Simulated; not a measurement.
## TlF: energy along a strain

TlF, P4/nmm, a = 3.783 Å, c = 6.123 Å (as given, not relaxed at this level: -3.9 GPa, forces to 0.33 eV/Å). The structure is a COD entry; whether it is the stable form wasn't checked. The program: LDA, PAW, 420 eV, Γ-centred 6×6×4 mesh on 4 atoms, Gaussian smearing 0.05 eV; no spin polarisation. Cell vectors (Å): 3.783 0.000 0.000; 0.000 3.783 0.000; 0.000 0.000 6.123. The cell is strained by x per cent times the pattern (0 0 0 0 0 1) in the order xx yy zz yz xz xy (engineering shears), with fractional coordinates held. y is the free energy over the start, V0 = 21.905 Å³/atom. Symmetry makes y even in x. Points with a strain past 8.5 % were computed too (4) and aren't used here.

```
x (%) y (meV/atom)
-7.50          2.74
 0.00          0.00
 1.87          0.19
 3.75          0.66
 5.62             ?
```

Problem. Fit y = c2 x² + c4 x⁴ to the other rows, get the stiffness along the pattern, and predict the missing energy.

Solution. Least squares on the rows shown. y = 0.04708 x² + 2.887×10⁻⁵ x⁴. The clamped-ion stiffness p·C·p = 2 × 0.4708 eV × 160.2 / 21.905 Å³ = 6.9 GPa, which is C66 in these axes (second derivative at the start, which stands under stress). At x = 5.62 the fit asked for gives 1.52 meV/atom. The run gave 1.50 meV/atom, so the fit is 0.02 meV/atom too high, within twice the rms miss on the fitted rows (0.02 meV/atom).

Spin–orbit coupling is left out, which can shift energies with elements as heavy as these.

Cost: 9 of the runs behind this (LDA single point; inputs of 4 atoms) took 2.5 to 3.7 s of wall time each (median 2.6 s), on one thread of Arm Neoverse V2 (where recorded). Launch command of the longest: `dft run input.yaml --threads 1 --pin off --max-ram 2560MiB --backend cpu --events-out ev --progress --plain --runs-dir out`. Some hosts were shared with other jobs. The program was a development build.
